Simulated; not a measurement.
Level of theory: DFT PBE, scalar-relativistic, plane waves, PAW. All cells share a 420 eV cutoff and Γ-centred k meshes spaced at most about 0.3 Å⁻¹ (about 0.25 or finer for metals, 2π included). Spin is collinear.

Each guess is relaxed in cell and atoms at zero pressure, on a coarse mesh first where it starts far from rest and then on a converged one. The steps can't lower the symmetry of the start, but it can rise. Energies are static (0 K, no zero-point motion).

This guess for AlFe (collinear spin from parallel moments) isn't its lowest structure:

```yaml
crystal:
  lattice:
    - [0.00000, 2.21780, 2.21780]
    - [2.21780, 0.00000, 2.21780]
    - [2.21780, 2.21780, 0.00000]
  atoms:
    - { symbol: Al, position: [0.50000, 0.50000, 0.50000] }
    - { symbol: Fe, position: [0.00000, 0.00000, 0.00000] }
```

Question: Where does the relaxation end?

Answer: Fm-3m at 10.9 Å³/atom → Fm-3m (rock salt type) at 14.8 Å³/atom. Conventional cell: a = 4.912 Å. Al has 6 Fe at 2.46 Å; Fe has 6 Al at 2.46 Å.

```cif
data_structure
_symmetry_space_group_name_H-M 'P 1'
_symmetry_Int_Tables_number 1
_cell_length_a 3.4737
_cell_length_b 3.4737
_cell_length_c 3.4737
_cell_angle_alpha 60.000
_cell_angle_beta 60.000
_cell_angle_gamma 60.000
_cell_volume 29.64
loop_
_atom_site_label
_atom_site_type_symbol
_atom_site_fract_x
_atom_site_fract_y
_atom_site_fract_z
_atom_site_occupancy
Al1 Al 0.50000 0.50000 0.50000 1
Fe1 Fe 0.00000 0.00000 0.00000 1
```

Question: How far does this end lie above the lowest form of AlFe relaxed in the same way, and what is that form?

Answer: It lies 0.71 eV/atom above the lowest of the 5 forms computed, a structure that the Crystallography Open Database (COD) lists, of the caesium chloride type. Space group Pm-3m (No. 221), cubic, a = 2.875 Å. Al has 8 Fe at 2.49 Å and 6 Al at 2.87 Å; around Fe lie 8 Al at 2.49 Å and 6 Fe at 2.87 Å. That form has 11.9 Å³/atom and no gap on its mesh, nor has the guess's end. Counting all near atoms (those within 1.25 times the shortest distance at each site; a plus sign parts nearer from farther groups), the guess's end has Al 6, Fe 6 and the lowest form has Al 8+6, Fe 8+6.

Another magnetic order may lie lower. Some candidate types were left out of the draw beforehand, so a known form may be missing.
